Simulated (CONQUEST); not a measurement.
The system is AlN.

```
CELL_PARAMETERS angstrom
3.08863 0.00000 0.00000
0.00000 3.08863 0.00000
0.00000 0.00000 4.36799
ATOMIC_POSITIONS crystal
Al 0.00000 0.00000 0.00000
Al 0.50000 0.50000 0.50000
N 0.00000 0.50000 0.75000
N 0.50000 0.00000 0.25000
```

Measurements of this composition are mostly on another form, of space group No. 186.

Base run:

* Program: CONQUEST 1.3
* Functional: PBE
* Potentials or basis: PseudoDojo NC PBE, DZP, grid cutoff 150 Ha
* k mesh: 9 × 9 × 6
* Occupations: fermi-dirac, width 0.05 eV
* Spin: no spin polarisation

Its results: band gap on the k mesh 3.26 eV; pressure 7.1 GPa.

**Question.** After a change of settings the same cell gave: band gap on the k mesh 3.62 eV; pressure 11.4 GPa. Which change was it?
A. potentials or basis from PseudoDojo NC PBE, DZP, grid cutoff 150 Ha to PseudoDojo NC PBE, SZP, grid cutoff 150 Ha; k mesh from 9 × 9 × 6 to 5 × 5 × 4
B. potentials or basis from PseudoDojo NC PBE, DZP, grid cutoff 150 Ha to PseudoDojo NC PBE, DZ, grid cutoff 150 Ha
C. potentials or basis from PseudoDojo NC PBE, DZP, grid cutoff 150 Ha to PseudoDojo NC PBE, SZ, grid cutoff 150 Ha
D. potentials or basis from PseudoDojo NC PBE, DZP, grid cutoff 150 Ha to PseudoDojo NC PBE, SZP, grid cutoff 150 Ha; k mesh from 9 × 9 × 6 to 11 × 11 × 8

**Answer.** B.

Caveats: the box holds several primitive cells, so bands are folded and the points are those of the box's own zone; an odd mesh through Γ misses points on the zone boundary, where band edges often lie; the basis of atomic orbitals isn't converged, which shifts pressures, moduli and gaps; the run breaks the cell's symmetry a little; the atomic basis is small (some runs).

Timing: 8 timed runs behind this (PBE single point) took 14 to 67 s of wall time each (median 34 s), on one thread of AMD EPYC 9R45 (Zen 5) or Intel Xeon Platinum 8488C (Sapphire Rapids). Launch command: `Conquest`. The hosts were shared with other jobs.
